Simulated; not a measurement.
A 12-atom cell of CaF2 (Pnma) from a materials database at its r2SCAN geometry, run at 3 levels of theory. No spin polarisation and no zero-point or thermal motion.

The r2SCAN input:
```yaml
crystal:
  lattice:
    - [5.9270570342, 0.0, 0.0]
    - [0.0, 3.5631049885, 0.0]
    - [0.0, 0.0, 6.9717696598]
  atoms:
    - { symbol: Ca, position: [0.249176297, 0.25, 0.8889578168] }
    - { symbol: Ca, position: [0.750823703, 0.75, 0.1110421832] }
    - { symbol: Ca, position: [0.749176297, 0.25, 0.6110421832] }
    - { symbol: Ca, position: [0.250823703, 0.75, 0.3889578168] }
    - { symbol: F, position: [0.478936736, 0.25, 0.1645494024] }
    - { symbol: F, position: [0.521063264, 0.75, 0.8354505976] }
    - { symbol: F, position: [0.978936736, 0.25, 0.3354505976] }
    - { symbol: F, position: [0.021063264, 0.75, 0.6645494024] }
    - { symbol: F, position: [0.6426894815, 0.75, 0.426072223] }
    - { symbol: F, position: [0.3573105185, 0.25, 0.573927777] }
    - { symbol: F, position: [0.1426894815, 0.75, 0.073927777] }
    - { symbol: F, position: [0.8573105185, 0.25, 0.926072223] }
kpoints:
  mp_grid: { grid: [4, 8, 4] }
  band_path:
    path:
      - [0.0, 0.0, 0.0]
      - [0.5, 0.0, 0.0]
      - [0.5, 0.5, 0.0]
      - [0.0, 0.5, 0.0]
      - [0.0, 0.0, 0.5]
      - [0.5, 0.0, 0.5]
      - [0.5, 0.5, 0.5]
      - [0.0, 0.5, 0.5]
    npoints: 1
hamiltonian:
  xc: r2scan
scf:
  occupations: { method: fixed }
  n_extra_bands: 7
output:
  forces: true
  stress: true
  eigenvalues: true
```

Main results, then, where recorded, the levels near the gap in eV from the Fermi energy (columns number the bands from 0), one row a point of the path (Γ, X, S, Y, Z, U, R, T):
```
Crystal: 12 atoms, lattice volume = 147.235 Å³
Symmetry: 8 space group operations
Space group: Pnma (ITA 62)
```
```
Basis set: ecut = 500 eV, 3761 PW (Γ)
k-points: 45 of 128
SCF 1 converged in 7 iterations: F = -13792.062354 eV  dr2 = 6.63e-8
Free energy (F): -13792.062354 eV
Fermi energy:    3.873377 eV
--- Forces (eV/Å), atoms counted from 1 ---
  atom   1  Ca      0.00019      0.00000      0.00010
  atom   2  Ca    -0.00019      0.00000    -0.00010
  atom   3  Ca      0.00019      0.00000    -0.00010
  atom   4  Ca    -0.00019      0.00000      0.00010
  atom   5  F       0.00010      0.00000    -0.00022
  atom   6  F     -0.00010      0.00000      0.00022
  atom   7  F       0.00010      0.00000      0.00022
  atom   8  F     -0.00010      0.00000    -0.00022
  atom   9  F     -0.00031      0.00000    -0.00007
  atom  10  F       0.00031      0.00000      0.00007
  atom  11  F     -0.00031      0.00000      0.00007
  atom  12  F       0.00031      0.00000    -0.00007
--- Stress (GPa, compression-positive) ---
       -0.003072       0.000000       0.000000
        0.000000      -0.006207       0.000000
        0.000000       0.000000      -0.001002
  P = ⅓ Tr σ = -0.0034 GPa (-0.034 kbar)
```
```tsv
band_45	band_46	band_47	band_48	band_49	band_50
-0.079	-0.078	0.000	8.726	8.811	9.346
-0.329	-0.116	-0.116	9.366	9.366	9.774
-0.265	-0.265	-0.265	10.008	10.008	10.008
-0.364	-0.218	-0.218	9.709	9.709	10.075
-0.261	-0.157	-0.157	9.358	9.358	9.483
-0.333	-0.171	-0.171	9.588	9.588	9.857
-0.236	-0.236	-0.236	10.008	10.008	10.008
-0.321	-0.227	-0.227	9.668	9.668	9.931
```

The r2SCAN gap is direct at Γ: 8.73 eV.

HSE06. Against the first input these blocks differ (the band path and keys that only write files left aside):
```yaml
kpoints:
  mp_grid: { grid: [4, 4, 2] }
hamiltonian:
  xc: hse06
```

```
Basis set: ecut = 420 eV, 2863 PW (Γ)
k-points: 18 of 32
SCF 1 stopped early in 2 iterations: F = -13758.528263 eV  dr2 = 2.20e-4
Exchange kernel: α = 0.2500, screened, ω = 0.2079 Å⁻¹, Wigner–Seitz truncation, v(0) = 1027.5673 eV·Å³, q-mesh 4×4×2
SCF 2 stopped early in 7 iterations: F = -13760.822330 eV  dr2 = 2.95e-6
hybrid outer 1: dexx = +4.618e-2 eV, tail = 7.15e-5 eV
SCF 3 converged in 4 iterations: F = -13760.822913 eV  dr2 = 4.75e-9
hybrid outer 2: dexx = +1.506e-6 eV, tail = 3.69e-8 eV, Δε = 1.89e-3 eV, ΔF = 5.27e-3 eV/Å
Free energy (F): -13760.822913 eV
Fermi energy:    2.837746 eV
--- Forces (eV/Å), atoms counted from 1 ---
  atom   1  Ca      0.01337      0.00000      0.02875
  atom   2  Ca    -0.01337      0.00000    -0.02875
  atom   3  Ca      0.01337      0.00000    -0.02875
  atom   4  Ca    -0.01337      0.00000      0.02875
  atom   5  F       0.01304      0.00000    -0.02732
  atom   6  F     -0.01304      0.00000      0.02732
  atom   7  F       0.01304      0.00000      0.02732
  atom   8  F     -0.01304      0.00000    -0.02732
  atom   9  F       0.00569      0.00000    -0.00710
  atom  10  F     -0.00569      0.00000      0.00710
  atom  11  F       0.00569      0.00000      0.00710
  atom  12  F     -0.00569      0.00000    -0.00710
--- Stress (GPa, compression-positive) ---
        1.678366       0.000000       0.000000
        0.000000       1.680191       0.000000
        0.000000       0.000000       1.545669
  P = ⅓ Tr σ = 1.6347 GPa (16.347 kbar)
```
```tsv
band_45	band_46	band_47	band_48	band_49	band_50
-0.079	-0.076	0.000	10.019	10.473	11.035
-0.342	-0.122	-0.122	11.046	11.046	11.444
-0.275	-0.275	-0.275	11.738	11.738	11.738
-0.372	-0.237	-0.237	11.434	11.434	11.758
-0.268	-0.160	-0.160	11.002	11.002	11.063
-0.352	-0.176	-0.176	11.278	11.278	11.554
-0.247	-0.247	-0.247	11.735	11.735	11.735
-0.326	-0.242	-0.242	11.385	11.385	11.637
```

With HSE06 the gap is 10.02 eV and direct, at Γ. The mean pressure at these positions is +1.6 GPa, compression counted positive. The stress of a hybrid is loosely converged here.

PBE0. Against the first input these blocks differ (the band path and keys that only write files left aside):
```yaml
kpoints:
  mp_grid: { grid: [4, 4, 2] }
hamiltonian:
  xc: pbe0
```

```
Basis set: ecut = 420 eV, 2863 PW (Γ)
k-points: 18 of 32
SCF 1 stopped early in 2 iterations: F = -13758.528133 eV  dr2 = 2.17e-4
Exchange kernel: α = 0.2500, full range, Wigner–Seitz truncation, v(0) = 9350.9050 eV·Å³, q-mesh 4×4×2
SCF 2 stopped early in 7 iterations: F = -13762.708917 eV  dr2 = 4.72e-6
hybrid outer 1: dexx = +5.725e-2 eV, tail = 1.04e-4 eV
SCF 3 converged in 5 iterations: F = -13762.709974 eV  dr2 = 1.16e-9
hybrid outer 2: dexx = +3.997e-6 eV, tail = 4.57e-8 eV, Δε = 2.76e-3 eV, ΔF = 5.84e-3 eV/Å
Free energy (F): -13762.709975 eV
Fermi energy:    2.420951 eV
--- Forces (eV/Å), atoms counted from 1 ---
  atom   1  Ca      0.01344      0.00000      0.02933
  atom   2  Ca    -0.01344      0.00000    -0.02933
  atom   3  Ca      0.01344      0.00000    -0.02933
  atom   4  Ca    -0.01344      0.00000      0.02933
  atom   5  F       0.01411      0.00000    -0.02828
  atom   6  F     -0.01411      0.00000      0.02828
  atom   7  F       0.01411      0.00000      0.02828
  atom   8  F     -0.01411      0.00000    -0.02828
  atom   9  F       0.00488      0.00000    -0.00659
  atom  10  F     -0.00488      0.00000      0.00659
  atom  11  F       0.00488      0.00000      0.00659
  atom  12  F     -0.00488      0.00000    -0.00659
--- Stress (GPa, compression-positive) ---
        1.465241       0.000000       0.000000
        0.000000       1.477812       0.000000
        0.000000       0.000000       1.345322
  P = ⅓ Tr σ = 1.4295 GPa (14.295 kbar)
```
```tsv
band_45	band_46	band_47	band_48	band_49	band_50
-0.078	-0.076	0.000	10.775	11.260	11.825
-0.344	-0.123	-0.123	11.835	11.835	12.233
-0.276	-0.276	-0.276	12.534	12.534	12.534
-0.375	-0.239	-0.239	12.229	12.229	12.550
-0.269	-0.160	-0.160	11.775	11.775	11.852
-0.354	-0.177	-0.177	12.069	12.069	12.346
-0.249	-0.249	-0.249	12.531	12.531	12.531
-0.328	-0.244	-0.244	12.180	12.180	12.431
```

With PBE0 the gap is 10.77 eV and direct, at Γ. The mean pressure at these positions is +1.4 GPa, compression counted positive. The stress of a hybrid is loosely converged here.

Small level splittings and stresses of the hybrids carry the error of their coarser meshes.

Totals of different functionals can't be compared.

Wall times with 12 atoms in the input: r2SCAN single point, 5.2 s; PBE band structure, 5.8 s; PBE relaxation, 23 s; r2SCAN relaxation, 30 s; HSE06 single point, 31 s; PBE0 single point, 32 s. They ran on one NVIDIA H100 GPU, with 2 threads of AMD EPYC 7R13 (Zen 3). The times give a sense of scale, and aren't a controlled comparison. The hosts were shared, so the times are rough. The program was a development build.
